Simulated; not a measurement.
# RbH: all-electron results

```
Rb H
1.0
     0.00000    3.01850    3.01850
     3.01850    0.00000    3.01850
     3.01850    3.01850    0.00000
Rb H
1 1
Direct
  0.00000 0.00000 0.00000
  0.50000 0.50000 0.50000
```

Atom numbers follow the list: Rb1, H2.

The conventional cell has a = 6.037 Å, b = 6.037 Å, c = 6.037 Å, α = 90.00°, β = 90.00°, γ = 90.00°. Around Rb (atom 1) lie 6 H at 3.02 Å. Around H (atom 2) lie 6 Rb at 3.02 Å.

The cell is COD entry 9008709, as deposited and not checked against the literature; nothing was relaxed.

Methods: DFT, PBE, all-electron LAPW, scalar-relativistic; DFT, PBE, PAW with the program's default frozen-core files, scalar-relativistic.

For LAPW: a Γ-centred 9×9×9 k mesh, Fermi–Dirac smearing of 0.01 eV, basis error target 1 meV/atom, no spin polarisation. PAW takes a cutoff of 420 eV at this cell. The runs share mesh, smearing and spin set-up. Values come from LAPW unless marked.

```
Volume per atom       : 27.50 Å³
Pressure at this cell : 0.08 GPa
```

(1) Band gap: what does the calculation give?

(2) Predict this quantity. Löwdin charges (with 0.05 e of the cell spilling out of the atomic basis, so their sizes and signs hang on that basis).

(3) Predict this quantity. Bader charges (from the PAW run).

Results:

(1) 2.92 eV, direct at L (0.5, 0.5, 0.5).

(2) Rb1 0.67, H2 -0.62 e.

(3) Rb1 +0.75, H2 -0.75 e.

Run times: of two timed runs behind this (inputs of 2 atoms), the shorter took 4.5 s of wall time and the longer 9.2 s, on one thread of Intel Xeon Platinum 8488C (Sapphire Rapids). Launch command: `dft run input.yaml --threads 1 --pin off --max-ram 2048MiB --backend cpu --events-out ev --progress --plain --runs-dir out`. The hosts were shared, so the times are rough. The program was a development build.
